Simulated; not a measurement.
Computed with DFT PBE, scalar-relativistic, plane waves, PAW. Settings: cutoff 420 eV, Γ-centred meshes spaced at most about 0.3 Å⁻¹, and about 0.25 Å⁻¹ or finer for metals (2π included), Gaussian smearing. No spin polarisation.

Temperature and zero-point effects are left out.

Compare these two cells of P3Ir, each relaxed at this level.

A.

```yaml
crystal:
  lattice:
    - [-2.43927, 2.43927, 2.43927]
    - [2.43927, -2.43927, 2.43927]
    - [2.43927, 2.43927, -2.43927]
  atoms:
    - { symbol: P, position: [0.00000, 0.50000, 0.50000] }
    - { symbol: P, position: [0.50000, 0.00000, 0.50000] }
    - { symbol: P, position: [0.50000, 0.50000, 0.00000] }
    - { symbol: Ir, position: [0.00000, 0.00000, 0.00000] }
```

B.

```yaml
crystal:
  lattice:
    - [3.44232, 1.98743, 2.95317]
    - [-3.44232, 1.98743, 2.95317]
    - [0.00000, -3.97485, 2.95317]
  atoms:
    - { symbol: P, position: [0.77808, 0.25871, 0.77808] }
    - { symbol: P, position: [0.77808, 0.77808, 0.25871] }
    - { symbol: P, position: [0.25871, 0.77808, 0.77808] }
    - { symbol: P, position: [0.22192, 0.74129, 0.22192] }
    - { symbol: P, position: [0.74129, 0.22192, 0.22192] }
    - { symbol: P, position: [0.22192, 0.22192, 0.74129] }
    - { symbol: Ir, position: [0.26214, 0.26214, 0.26214] }
    - { symbol: Ir, position: [0.73786, 0.73786, 0.73786] }
```

Question: Which form is favoured at zero pressure, and by what margin per atom?

Answer: B is lower, by 83 meV/atom. The two are nearly one structure: a small distortion parts them. A has space group Im-3m (No. 229), 14.5 Å³/atom and no gap on its mesh; B has space group R-3m (No. 166), 15.2 Å³/atom and no gap. Counting P atoms around Ir (those within 1.25 times the shortest such distance or 1.15 times the sum of covalent radii; a plus sign parts nearer from farther groups), A has Ir 6 and B has Ir 3+3. A holds P–P bonds in all directions (shortest 2.44 Å); B holds P–P units of three or more atoms (shortest 2.20 Å). The lower one is the more open, so pressure narrows the difference. Both come from invented guesses. The lowest form computed isn't among them: it has space group Im-3 (No. 204), 16.5 Å³/atom, is reached from a Materials Project cell and lies 0.54 eV/atom below the best shown.

These runs have no spin–orbit coupling, which can matter for Ir. Cells relaxed within their symmetry can be saddle points. Some types were kept out of the candidates beforehand, so the set may lack a known form.
